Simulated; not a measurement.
Crystal: GdPd3.

```xyz
4
Lattice="4.0800 0.0000 0.0000 0.0000 4.0800 0.0000 0.0000 0.0000 4.0800" Properties=species:S:1:pos:R:3 pbc="T T T"
Gd    0.0000    0.0000    0.0000
Pd    2.0400    2.0400    0.0000
Pd    2.0400    0.0000    2.0400
Pd    0.0000    2.0400    2.0400
```

Base run:

* Program: an electronic-structure code
* Functional: PBE
* Potentials or basis: built-in PAW
* Cutoff: 420 eV (not typed: the program's choice for these potentials)
* k mesh: 7 × 7 × 7
* Occupations: fermi-dirac, width 0.05 eV
* Spin: collinear spin, ferromagnetic start
* Starting moments: [7.0, 0.0, 0.0, 0.0] μB

Its results: band gap on the k mesh none (metal or under the smearing width); pressure 6.8 GPa; net moment 7.04 μB per cell; site moments Gd +6.92; Pd +0.01 μB.

The run is repeated on the same cell with these changes: cutoff from 420 eV (not typed: the program's choice for these potentials) to 250 eV. What comes out?

Band gap on the k mesh none (metal or under the smearing width); pressure 8.3 GPa; net moment 7.02 μB per cell; site moments Gd +6.84; Pd +0.03 μB.

Caveats: spin-orbit coupling is left out, which moves the levels of the heavy elements; without U or exact exchange the f levels are misplaced, which can shift volumes; the pressure holds a Pulay correction of +118.2 GPa for the finite cutoff (some runs); the cutoff lies under the one recommended for these potentials (some runs).

Wall time of the runs with 4 atoms in the input: PBE single point, 9.9 s; PBE band structure, 41 s. They ran on 2 threads of AMD EPYC (Zen 3). Launch command: `dft run input.yaml --threads 2 --pin off --max-ram 5120MiB --backend cpu --events-out ev --progress --plain --runs-dir out`. Each time covers all that its run computed. The hosts were shared with other jobs. The program was a development build.
